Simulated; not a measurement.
## Compressing Ca$_{3}$PbO: a fit and a missing row

Ca$_{3}$PbO, Pm-3m, a = 4.799 Å. The structure is a COD entry; whether it is the stable form wasn't checked. The program: PBEsol, PAW, 420 eV, Γ-centred 8×8×8 mesh on 5 atoms, Gaussian smearing 0.10 eV; no spin polarisation. Symmetry fixes shape and atoms, so the cell is only scaled; pressure is positive in compression.

| V (Å³/atom) | P (GPa) |
| --- | --- |
| 19.457 | ? |
| 20.121 | 6.59 |
| 20.784 | 4.03 |
| 21.447 | 1.85 |
| 22.111 | 0.00 |
| 22.774 | -1.58 |
| 23.437 | -2.92 |
| 24.322 | -4.41 |

Q: Take V0 = 22.111 Å³/atom, fit the third-order Birch–Murnaghan form to the other rows, and predict the missing pressure.

A: With the Eulerian strain f = ½[(V0/V)^(2/3) − 1] and y = P/[3f(1 + 2f)^(5/2)], the form is the line y = B0 + 1.5 B0 (B0′ − 4) f. Rows (f, y): 0.03245, 57.8; 0.02106, 57.5; 0.01027, 57.1; -0.00975, 56.7; -0.01904, 56.3; -0.03078, 56.0. Means f = 0.0007017, y = 56.900; Σ(Δf)² = 0.003004, ΣΔfΔy = 0.08497; the slope is their ratio. y = 56.88 + 28.29 f GPa, so B0 = 56.9 GPa and B0′ = 4 + 2 × (28.29)/(3 × 56.88) = 4.33. At V = 19.457, f = 0.04449, y = 58.14 and P = 9.60 GPa. The run gave 9.61 GPa, so the fit is 0.01 GPa too low, a small miss on the scale of the series.

Spin–orbit coupling is left out, which can shift energies with elements as heavy as these.

Wall time of the runs with 5 atoms in the input, where recorded: PBEsol single point (7 runs), 2.7 to 6.7 s each on 1 to 2 threads; PBEsol cell relaxation, 38 s on one thread. They ran on Arm Neoverse V2. Each time covers all that its run computed. The hosts were shared, so the times are rough. The program was a development build.
